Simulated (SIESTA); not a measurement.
SiRu:

```
Ru Si
1.0
     2.91612    0.00000    0.00000
     0.00000    2.91612    0.00000
     0.00000    0.00000    2.91612
Ru Si
1 1
Direct
  0.00000 0.00000 0.00000
  0.50000 0.50000 0.50000
```

The cell comes from a database or a generator and needn't be the stable form of this composition.

Program: SIESTA 5.4.2. Alike in all runs: task band structure; no spin polarisation; cell as given; k mesh 9 × 9 × 9; smearing fermi-dirac 0.05 eV; grid cutoff 800 Ry; energy shift 0.003 Ry.

Q: Order these runs on this cell by their pressure, lowest first.
A. level PBEsol; potentials or basis PseudoDojo 0.4 standard (PBEsol files), DZP (energy shift 0.003 Ry; two zetas on semicore shells)
B. level LDA; potentials or basis PseudoDojo 0.4 standard (LDA files), DZP (energy shift 0.003 Ry; two zetas on semicore shells)
C. level BLYP; potentials or basis PseudoDojo 0.4 standard (PBE files), DZP (energy shift 0.003 Ry; two zetas on semicore shells)

A: B (-3.4 GPa), A (1.2 GPa), C (21.0 GPa).

Caveats: the basis of atomic orbitals isn't converged, which shifts pressures, moduli and gaps; the potentials were made for another functional, which shifts forces and pressure (some runs).

Not every run made on this cell is shown here.

Wall time of the runs with 2 atoms in the input: BLYP band structure, 88 s on one thread of AMD EPYC 7R43 (Zen 3); PBEsol band structure, 3.4 min on one thread of Intel Xeon at 2.5 GHz (Skylake/Cascade Lake); LDA band structure, 3.6 min on one thread of Intel Xeon at 2.5 GHz (Skylake/Cascade Lake). This isn't a like-for-like benchmark. The hosts were shared with other jobs, which can slow a run.
